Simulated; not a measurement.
A relaxation computed with an electronic-structure code, from input to last step.

```yaml
crystal:
  lattice:
    - [3.0798089175, 0.0, 0.0]
    - [-1.5399044587, 2.6671927613, 0.0]
    - [0.0, 0.0, 4.987094911]
  atoms:
    - { symbol: Al, position: [0.0, 0.0, 0.9994836034] }
    - { symbol: Ga, position: [0.6666666667, 0.3333333333, 0.4972459083] }
    - { symbol: "N", position: [0.6666666667, 0.3333333333, 0.1120726572] }
    - { symbol: "N", position: [0.0, 0.0, 0.6275978412] }
basis:
  ecutwfc: 500
kpoints:
  mp_grid: { grid: [12, 12, 6] }
hamiltonian:
  xc: r2scan
scf:
  occupations: { method: gaussian, width: 0.02 }
output:
  forces: true
  stress: true
  eigenvalues: true
relax:
  adjacent_minimum: "off"
  f_tol: 0.01
  max_steps: 30
  cell: { stress_tol: 0.1, fix: [volume] }
```

```bash
dft run input.yaml --threads 1 --pin off --max-ram 2560MiB --backend cpu --events-out ev --progress --plain --runs-dir out
```

All numbers below come from DFT r2SCAN, scalar-relativistic, plane waves, PAW.

The volume is held at 0.94 times that of the relaxed cell.

Of 3 frames 3 are shown, positions in Å and forces in eV/Å; the SCF threshold varies from step to step. Steps run on the plane waves of an earlier cell, with a Pulay correction in the pressure. The basis is chosen afresh for the last frame, the zero of the energies, and at times for earlier ones too; energy and pressure step there, also at an unchanged geometry.

```xyz
4
Lattice="3.0798 0.0000 0.0000 -1.5399 2.6672 0.0000 0.0000 0.0000 4.9871" Properties=species:S:1:pos:R:3:forces:R:3 pbc="T T T" step=1 free_energy_over_end_meV_per_atom=0.01 pressure_GPa=14.35
Al    0.0000    0.0000    4.9845    0.0000    0.0000    0.0316
Ga    1.5399    0.8891    2.4798    0.0000    0.0000   -0.0300
N     1.5399    0.8891    0.5589    0.0000    0.0000   -0.0172
N     0.0000    0.0000    3.1299    0.0000    0.0000    0.0156
4
Lattice="3.0804 0.0000 0.0000 -1.5402 2.6677 0.0000 0.0000 0.0000 4.9851" Properties=species:S:1:pos:R:3:forces:R:3 pbc="T T T" step=2 free_energy_over_end_meV_per_atom=0.00 pressure_GPa=14.34
Al    0.0000    0.0000    4.9835    0.0000    0.0000    0.0089
Ga    1.5402    0.8892    2.4784    0.0000    0.0000   -0.0063
N     1.5402    0.8892    0.5579    0.0000    0.0000   -0.0048
N     0.0000    0.0000    3.1288    0.0000    0.0000    0.0024
4
Lattice="3.0804 0.0000 0.0000 -1.5402 2.6677 0.0000 0.0000 0.0000 4.9851" Properties=species:S:1:pos:R:3:forces:R:3 pbc="T T T" step=3 free_energy_over_end_meV_per_atom=0.00 pressure_GPa=14.34
Al    0.0000    0.0000    4.9835    0.0000    0.0000    0.0090
Ga    1.5402    0.8892    2.4784    0.0000    0.0000   -0.0064
N     1.5402    0.8892    0.5579    0.0000    0.0000   -0.0048
N     0.0000    0.0000    3.1288    0.0000    0.0000    0.0023
```

The run took 21 s on 1 thread of Intel(R) Xeon(R) 6975P-C (Granite Rapids), with other jobs on the host, peak memory 0.57 GiB.